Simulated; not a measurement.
YHg:

```
CELL_PARAMETERS angstrom
3.68000 0.00000 0.00000
0.00000 3.68000 0.00000
0.00000 0.00000 3.68000
ATOMIC_POSITIONS crystal
Hg 0.00000 0.00000 0.00000
Y 0.50000 0.50000 0.50000
```

| Item | Value |
| --- | --- |
| Program | unnamed code |
| Task | relaxation of cell and atoms |
| Functional | LDA |
| Potentials or basis | all-electron LAPW, scalar-relativistic |
| Basis error allowed | 0.001 eV/atom |
| k mesh | 7 × 7 × 7 |
| Occupations | fermi-dirac, width 0.05 eV |
| Spin | no spin polarisation |

At the start: volume 24.92 Å³/atom.

Task: Where does the relaxation end?

Result: Over 5 steps the energy falls by 12.2 meV/atom and the volume is 23.81 Å³/atom (-4.4 %); space group Pm-3m (No. 221, to 0.05 Å).

Step by step:
```
step  energy change (eV)  largest force (eV/Å)  volume (Å³)
   1              0.0000                0.0000        49.84
   2             -0.0109                0.0000        46.08
   3             -0.0244                0.0000        47.74
   4             -0.0244                0.0000        47.62
   5             -0.0244                0.0000        47.62
```

Final structure:
```
Hg Y
1.0
     3.62468    0.00000    0.00000
     0.00000    3.62468    0.00000
     0.00000    0.00000    3.62468
Hg Y
1 1
Direct
  0.00000 0.00000 0.00000
  0.50000 0.50000 0.50000
```

Timing: the LDA cell relaxation behind this (2 atoms in its input) took 21 s of wall time on one thread of Arm Neoverse V2, with a peak memory of 0.28 GiB. Launch command: `dft run input.yaml --threads 1 --pin off --max-ram 3072MiB --backend cpu --events-out ev --progress --plain --runs-dir out`. The host was shared, and the program was a development build.
